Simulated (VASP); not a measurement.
Runs of VASP 6.6.1 on SrCoO3. The structure is cubic, space group Pm-3m (No. 221). Conventional cell: a = 3.829 Å, b = 3.829 Å, c = 3.829 Å, α = 90.00°, β = 90.00°, γ = 90.00°. Sr (site symmetry m-3m) is surrounded by 12 O at 2.71 Å. Co (site symmetry m-3m) is surrounded by 6 O at 1.91 Å. O (site symmetry 4/mmm) is surrounded by 2 Co at 1.91 Å. 

```csv
spin,fixed moment (μB),gap on the mesh (eV),pressure (GPa),moment (μB)
"collinear, zero start",0.0,-,-5.6,0.00
"collinear, typed start",-,none,2.4,5.00
"collinear, twin_end start",-,none,2.4,5.00
"collinear, twin_end start",3.75,-,(a),3.75
```

Alike in all rows: task single point; level PBEsol+U; potentials or basis VASP PAW PBE potentials, release 64 (Sr_sv, Co, O); Co d U = 8.0 eV; cell as given; k mesh 5 × 5 × 5; cutoff (eV) 520; smearing gaussian 0.05 eV.

Fill in the values left out.

(a) -4.8.

Caveats: the PAW data sets were made with another functional, which shifts forces and pressure a little; a cell with one magnetic atom can't hold antiferromagnetic order, which such compounds often take (some runs); the total moment is fixed, so each spin has its own Fermi level (some runs).

A k mesh can miss the band edges, and the runs leave out spin-orbit coupling on Sr.

A gap of «none» marks a metal or a gap under the smearing width.

Timing: 4 timed runs behind this (PBEsol+U single point; inputs of 5 atoms) took 59 s to 1.8 min of wall time each, on one MPI rank of AMD EPYC 7R13 (Zen 3). Launch command: `mpirun -np 1 vasp_std > vasp.out`. The hosts were shared, so the times are rough.
